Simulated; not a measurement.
Runs of the program on ZrN. The structure is cubic, space group Fm-3m (No. 225). Conventional cell: a = 4.600 Å, b = 4.600 Å, c = 4.600 Å, α = 90.00°, β = 90.00°, γ = 90.00°. Zr (site symmetry m-3m) has 6 N at 2.30 Å as nearest neighbours. N (site symmetry m-3m) is surrounded by 6 Zr at 2.30 Å.

| task | level | potentials or basis | spin | cell | k mesh | cutoff (eV) | smearing | basis error allowed | mesh quality | gap on the mesh (eV) | pressure (GPa) | relaxed volume (Å³/atom) |
| --- | --- | --- | --- | --- | --- | --- | --- | --- | --- | --- | --- | --- |
| single point | PBE | all-electron LAPW, scalar-relativistic | off | as given | 10 × 10 × 10 | 281 | gaussian 0.015 eV | 0.001 eV/atom | not flagged | none | -0.8 | - |
| band structure | r2SCAN | all-electron LAPW, scalar-relativistic | off | as given | 10 × 10 × 10 | 281 | fermi-dirac 0.05 eV | 0.001 eV/atom | not flagged | - | -2.3 | - |
| single point | PBE | all-electron LAPW, scalar-relativistic | off | as given | 10 × 10 × 10 | 281 | gaussian 0.019 eV | 0.001 eV/atom | not flagged | none | -0.8 | - |
| relaxation of cell and atoms | RPBE | all-electron LAPW, scalar-relativistic | off | relaxed | 10 × 10 × 10 | - | fermi-dirac 0.05 eV | 0.001 eV/atom | not flagged | - | 0.0 | (a) |
| band structure | LDA | all-electron LAPW, relativistic spinors | SOC, no magnetisation | as given | 7 × 7 × 7 | 283 | fermi-dirac 0.05 eV | 0.001 eV/atom | coarse | - | -12.4 | - |
| single point | PBE | all-electron LAPW, scalar-relativistic | off | as given | 10 × 10 × 10 | 281 | gaussian 0.02 eV | 0.001 eV/atom | not flagged | none | -0.8 | - |
| single point | PBE | all-electron LAPW, scalar-relativistic | off | as given | 5 × 5 × 5 | 239 | fermi-dirac 0.03 eV | 0.004 eV/atom | coarse | none | (b) | - |
| relaxation of cell and atoms | BLYP+D3(BJ) | all-electron LAPW, scalar-relativistic | off | relaxed | 10 × 10 × 10 | - | fermi-dirac 0.05 eV | 0.001 eV/atom | not flagged | - | 0.0 | 11.88 |

Question: Fill in the values left out.

Answer: (a) 12.32; (b) -0.9.

Caveats: some runs use coarse meshes; the k mesh is thin for a metal, which can move the energy by tens of meV per atom (some runs).

A k mesh can miss the band edges, and rows without SOC leave out spin-orbit coupling on Zr.

A gap of «none» marks a metal or a gap under the smearing width.

Wall time of the runs with 2 atoms in the input: PBE single point (4 runs), 2.1 to 8.1 s each; r2SCAN band structure, 14 s; RPBE cell relaxation, 21 s; BLYP+D3(BJ) cell relaxation, 24 s; LDA band structure with spin-orbit coupling, 58 s. They ran on one thread of Arm Neoverse V1. Launch command: `dft run input.yaml --threads 1 --pin off --max-ram 3072MiB --backend cpu --events-out ev --progress --plain --runs-dir out`. This isn't a like-for-like benchmark. The hosts were shared, and the program was a development build.
